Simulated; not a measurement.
**InTe under changes of volume**

One of the cells (29.259 Å³/atom); the others are scaled copies at fixed shape and fractional positions:

```
CELL_PARAMETERS angstrom
3.88236 0.00000 0.00000
0.00000 3.88236 0.00000
0.00000 0.00000 3.88236
ATOMIC_POSITIONS crystal
Te 0.50000 0.50000 0.50000
In 0.00000 0.00000 0.00000
```

The cell comes from a database or a generator and needn't be the stable form of this composition.

```yaml
Program: an electronic-structure code
Functional: PBEsol
Potentials_or_basis: built-in PAW
Cutoff: "420 eV (not typed: the program's choice for these potentials)"
k_mesh: 7 × 7 × 7
Occupations: fermi-dirac, width 0.05 eV
Spin: no spin polarisation
```

```csv
volume (Å³/atom),energy over the lowest point (meV/atom),pressure (GPa)
27.503,0.00,-0.7
28.088,4.03,-1.3
28.674,10.00,-2.0
29.259,18.37,-2.6
29.844,?,?
30.429,42.28,-3.8
31.014,57.23,-4.3
```

**Question.** What does the run at 29.844 Å³/atom give?

**Answer.** Energy over the lowest point 29.23 meV/atom; pressure -3.2 GPa.

Worked out: A Birch-Murnaghan fit of order 3 (a polynomial in V^(-2/3)) to the other rows has its minimum at 26.80 Å³/atom, just outside them, with B0 = V·E''(V) = 28 GPa (rough, since the energies scatter). It gives 29.20 meV/atom at 29.844 Å³/atom, against the run's 29.23, and -dE/dV = -3.2 GPa, against -3.2.

Energies are extrapolated to zero smearing.

Caveats: the PAW data sets come from PBE, with cores solved anew for the run's functional, which leaves a small shift of forces and pressure.

Timing: 7 timed runs behind this (PBEsol single point; inputs of 2 atoms) needed 1.6 to 2.5 s of wall time each (median 1.8 s), on 2 threads of Intel Xeon at 2.5 GHz (Skylake/Cascade Lake). Launch command: `dft run input.yaml --threads 2 --pin off --max-ram 5632MiB --backend cpu --events-out ev --progress --plain --runs-dir out`. The hosts were shared with other jobs. The program was a development build.
